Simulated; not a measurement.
Li3Pb, DFT, PBEsol, all-electron LAPW, scalar-relativistic, run on 1 thread of Arm Neoverse V1 on a shared host.

The cell comes from COD entry 1523128, which wasn't checked; take it as a given geometry. The listed cell was then made from it by scaling, straining or moving an atom.

Command: `dft run input.yaml --threads 1 --pin off --max-ram 4096MiB --backend cpu --events-out ev --progress --plain --runs-dir out`

```yaml
crystal:
  lattice:
    - [0.0, 3.4090754718, 3.4090754718]
    - [3.4090754718, 0.0, 3.4090754718]
    - [3.4090754718, 3.4090754718, 0.0]
  atoms:
    - { symbol: Li, position: [0.5, 0.5, 0.5] }
    - { symbol: Li, position: [0.25, 0.25, 0.25] }
    - { symbol: Li, position: [0.75, 0.75, 0.75] }
    - { symbol: Pb, position: [0.0, 0.0, 0.0] }
kpoints:
  mp_grid: { grid: [11, 11, 11] }
  band_path:
    path:
      - [0.0, 0.0, 0.0]
      - [0.5, 0.0, 0.5]
      - [0.625, 0.25, 0.625]
      - [0.375, 0.375, 0.75]
      - [0.0, 0.0, 0.0]
      - [0.5, 0.5, 0.5]
      - [0.5, 0.25, 0.75]
      - [0.5, 0.0, 0.5]
    npoints: 5
scf:
  occupations: { method: fermi_dirac, width: 0.05 }
hamiltonian:
  xc: pbesol
  pseudopotentials: { kind: all_electron, lapw: { basis_error: 0.001 } }
output:
  forces: true
  stress: true
  eigenvalues: true
```

**Question.** How large is the problem that the program sets up?

**Answer.** 56 irreducible k-points, 331 plane waves at Γ, 27 bands.

**Question.** About how long does it take, and how much memory does it use?

**Answer.** 19 s of wall time for 9 SCF iterations, with a peak of 0.35 GiB. Times on shared machines scatter by tens of per cent.
